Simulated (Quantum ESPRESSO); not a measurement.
The system is BaHCl.

```
Ba Cl H
1.0
     4.40800    0.00000    0.00000
     0.00000    4.40800    0.00000
     0.00000    0.00000    7.20200
Ba Cl H
2 2 2
Direct
  0.50000 0.00000 0.78500
  0.00000 0.50000 0.21500
  0.50000 0.00000 0.35000
  0.00000 0.50000 0.65000
  0.50000 0.50000 0.00000
  0.00000 0.00000 0.00000
```

Base run:

```yaml
Program: Quantum ESPRESSO 7.5
Functional: PBEsol
Potentials_or_basis: GBRV 1.5 PBEsol
Cutoff: 612 eV
Density_cutoff: 4898 eV
k_mesh: 6 × 6 × 4
Occupations: fermi-dirac, width 0.05 eV
Spin: no spin polarisation
```

Its results: band gap on the k mesh 3.12 eV, direct; pressure -1.4 GPa; largest force 0.292 eV/Å.

**Question.** The run is repeated on the same cell with these changes: functional from PBEsol to LDA; potentials or basis from GBRV 1.5 PBEsol to GBRV 1.5 LDA. What comes out?

**Answer.** Band gap on the k mesh 2.99 eV, direct; pressure -2.9 GPa; largest force 0.224 eV/Å.

Caveats: spin-orbit coupling is left out, which moves the levels of the heavy elements; some levels on the path didn't converge (some runs).

Wall times with 6 atoms in the input: PBEsol band structure, 73 s; LDA band structure, 76 s. They ran on 2 MPI ranks of Intel Xeon 6975P-C (Granite Rapids). The times give a sense of scale, and aren't a controlled comparison. The hosts were shared with other jobs.
